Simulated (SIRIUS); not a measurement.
TiSi:

```
Ti Si
1.0
     1.81618   -2.11762    0.00000
     1.81618    2.11762    0.00000
     0.00000    0.00000    3.80393
Ti Si
1 1
Direct
  0.50000 0.50000 0.00000
  0.00000 0.00000 0.50000
```

The cell comes from a database or a generator and needn't be the stable form of this composition.

Base run:

| Quantity | Value |
| --- | --- |
| Program | SIRIUS 7.10.0 |
| Functional | GAM |
| Potentials or basis | PseudoDojo 0.4.1 PBE standard (scalar relativistic) |
| Cutoff | 1152 eV |
| Density cutoff | 4606 eV |
| k mesh | 7 × 7 × 5 |
| Occupations | fermi-dirac, width 0.05 eV |
| Spin | no spin polarisation |

Its results: band gap on the k mesh none (metal or under the smearing width); pressure -17.0 GPa.

After a change of settings the same cell gave: band gap on the k mesh none (metal or under the smearing width); pressure -4.9 GPa. Which change was it?
A. functional from GAM to revPBE; libxc names from ["XC_GGA_X_GAM", "XC_GGA_C_GAM"] to ["XC_GGA_X_PBE_R", "XC_GGA_C_PBE"]
B. functional from GAM to PW91; libxc names from ["XC_GGA_X_GAM", "XC_GGA_C_GAM"] to ["XC_GGA_X_PW91", "XC_GGA_C_PW91"]
C. functional from GAM to BP86; libxc names from ["XC_GGA_X_GAM", "XC_GGA_C_GAM"] to ["XC_GGA_X_B88", "XC_GGA_C_P86"]
D. functional from GAM to AM05; libxc names from ["XC_GGA_X_GAM", "XC_GGA_C_GAM"] to ["XC_GGA_X_AM05", "XC_GGA_C_AM05"]

D.

Caveats: the potentials were made for another functional, which shifts forces and pressure.

Runs at the PBE level aren't shown here.

Cost: 9 timed runs behind this (inputs of 2 atoms) took 29 to 36 s of wall time each (median 30 s), on one thread of Arm Neoverse V2. Among them: BP86 single point, 29 s; PW91 single point, 29 s; AM05 single point, 30 s; GAM single point, 36 s. The times give a sense of scale, and aren't a controlled comparison. The hosts were shared, so the times are rough.
